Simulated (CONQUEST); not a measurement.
The system is TaS2.

```
CELL_PARAMETERS angstrom
3.35000 0.00000 0.00000
0.00000 5.80237 0.00000
0.00000 0.00000 5.86000
ATOMIC_POSITIONS crystal
Ta 0.00000 0.00000 0.00000
Ta 0.50000 0.50000 0.00000
S 0.00000 0.33333 0.25000
S 0.50000 0.83333 0.25000
S 0.00000 0.66667 0.75000
S 0.50000 0.16667 0.75000
```

Program: CONQUEST 1.3. Alike in all runs: task single point; level PBE; no spin polarisation; cell as given; k mesh 8 × 5 × 5; smearing fermi-dirac 0.05 eV.

Problem. Order these runs on this cell by their pressure, lowest first.
A. potentials or basis PseudoDojo NC PBE, DZP, grid cutoff 120 Ha
B. potentials or basis PseudoDojo NC PBE, DZ, grid cutoff 120 Ha
C. potentials or basis PseudoDojo NC PBE, SZ, grid cutoff 120 Ha

Solution. A (10.0 GPa), B (14.6 GPa), C (19.0 GPa).

Caveats: this functional lacks dispersion, which binds the layers, so the pressure and a relaxed spacing across them are unreliable; the basis of atomic orbitals isn't converged, which shifts pressures, moduli and gaps; the atomic basis is small (some runs); the box holds several primitive cells, so bands are folded and the points are those of the box's own zone (some runs); so large a pressure means that the cell lies far from this level's equilibrium, or that cutoff or potentials fall short (some runs).

Cost: 3 timed runs behind this (PBE single point) needed 17 to 77 s of wall time each, on one thread of Intel Xeon Platinum 8559C (Emerald Rapids). Launch command: `Conquest`. The hosts were shared with other jobs.
